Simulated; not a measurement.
Input for the program (plane-wave DFT, PAW):

```yaml
crystal:
  lattice:
    - [0.0, 3.0572821781, 3.0572821781]
    - [3.0572821781, 0.0, 3.0572821781]
    - [3.0572821781, 3.0572821781, 0.0]
  atoms:
    - { symbol: Li, position: [0.5, 0.5, 0.5] }
    - { symbol: Li, position: [0.25, 0.25, 0.25] }
    - { symbol: Li, position: [0.75, 0.75, 0.75] }
    - { symbol: Sb, position: [0.0, 0.0, 0.0] }
basis:
  ecutwfc: 420
kpoints:
  mp_grid: { grid: [8, 8, 8] }
hamiltonian:
  xc: lda
scf:
  occupations: { method: gaussian, width: 0.02 }
output:
  forces: true
  stress: true
  eigenvalues: true
```

Run as
```bash
dft run input.yaml --threads 1 --pin off --max-ram 2560MiB --backend cpu --events-out ev --progress --plain --runs-dir out
```

Theory: DFT LDA, scalar-relativistic, plane waves, PAW.

Part of what the program printed, abridged (iterations and final results):

```
SCF iter   1: F=—  HF=-6943.436451 eV  |F-HF|=—  |Δ(HF+E_count)|=         —  Δρ=7.23e-3  dr2=9.42e-3  ethr=1.77e-3  ⟨swp⟩=5.2  Hψ=2374  notcnv=0
SCF iter   2: F=—  HF=-6943.422617 eV  |F-HF|=—  |Δ(HF+E_count)|=   1.38e-2  Δρ=2.77e-3  dr2=1.40e-3  ethr=3.92e-5  ⟨swp⟩=2.0  Hψ=1160  notcnv=0
SCF iter   3: F=—  HF=-6943.420486 eV  |F-HF|=—  |Δ(HF+E_count)|=   2.13e-3  Δρ=2.91e-4  dr2=2.07e-5  ethr=5.84e-6  ⟨swp⟩=2.0  Hψ=911  notcnv=0
SCF iter   4: F=—  HF=-6943.420484 eV  |F-HF|=—  |Δ(HF+E_count)|=   2.09e-6  Δρ=5.15e-5  dr2=8.20e-7  ethr=8.64e-8  ⟨swp⟩=1.0  Hψ=464  notcnv=0
SCF iter   5: F=-6943.420484 eV  HF=-6943.420484 eV  |F-HF|=3.43e-8  |Δ(HF+E_count)|=   3.31e-8  Δρ=5.34e-6  dr2=3.83e-8  ethr=3.42e-9  ⟨swp⟩=2.3  Hψ=822  notcnv=0
SCF iter   6: F=-6943.420484 eV  HF=-6943.420484 eV  |F-HF|=3.27e-11  |Δ(HF+E_count)|=   1.58e-8  Δρ=1.03e-6  dr2=4.09e-10  ethr=1.60e-10  ⟨swp⟩=2.7  Hψ=1633  notcnv=0
SCF 1 converged in 6 iterations: F = -6943.420484 eV  dr2 = 4.09e-10
SCF converged after 6 iterations
Free energy (F): -6943.420484 eV
Harris-Foulkes:  -6943.420484 eV  (|F-HF|=3.27e-11)
Internal energy: -6943.420484 eV  (E = F + TS)
E sigma→0 (E₀):  -6943.420484 eV
Fermi energy:    7.762745 eV
--- Per-component energies (eV) ---
  E_band       = -408.469633
  E_kinetic    = 281.645028
  E_local      = -1986.603671  (includes V_loc(G=0)·N_el)
  E_nonlocal   = 269.504273
  E_hartree    = 852.312960
  E_xc         = -173.158872
  E_vxc        = -143.416645  (∫ρ·V_xc dr)
  E_paw        = -4484.685388  (= ΣΔE_a)
  E_vpaw       = -534.225076  (= ΣTr[D̂ρ^β])
  E_aug_tail   = 0.000048  (compensation charges beyond the density's cutoff)
  E_ewald      = -1702.993685
  E_core_change = 0.558824  (= ΣΔE_core)
  E_smearing   =  0.000000  (= −TS)
--- Forces (eV/Å), atoms counted from 1 ---
  atom   1  Li     0.00000000     0.00000000     0.00000000
  atom   2  Li     0.00000000     0.00000000     0.00000000
  atom   3  Li     0.00000000     0.00000000     0.00000000
  atom   4  Sb     0.00000000     0.00000000     0.00000000
--- Stress (GPa, compression-positive) ---
        6.054701       0.000000       0.000000
        0.000000       6.054701       0.000000
        0.000000       0.000000       6.054701
  P = ⅓ Tr σ = 6.0547 GPa (60.547 kbar)
--- Band table (eV; the first three rows and the last of 29) ---
  k-point 0: bands = ["-38.4238", "-37.6410", "-37.6187", "-20.6497", "-20.6497", "-20.6497", "-20.6303", "-20.6303", "-2.7995", "7.3338", "7.3338", "7.3338", "10.2521", "10.2521", "10.2521", "11.0269"]
  k-point 1: bands = ["-38.4234", "-37.6403", "-37.6197", "-20.6492", "-20.6492", "-20.6490", "-20.6303", "-20.6303", "-2.7015", "6.1773", "7.1338", "7.1338", "10.5335", "10.5877", "10.5877", "11.9668"]
  k-point 2: bands = ["-38.4226", "-37.6382", "-37.6223", "-20.6480", "-20.6480", "-20.6473", "-20.6302", "-20.6302", "-2.4350", "4.5315", "6.7957", "6.7957", "10.2989", "10.2989", "10.4595", "12.4849"]
  k-point 28: bands = ["-38.4208", "-37.6308", "-37.6308", "-20.6452", "-20.6452", "-20.6425", "-20.6313", "-20.6288", "-1.5668", "3.8981", "3.8981", "4.2580", "10.4321", "11.3392", "12.8616", "12.8616"]
```

Self-consistency was reached.

The run took 1.6 s on 1 thread of Arm Neoverse V1 (shared host), peak memory 0.3 GiB.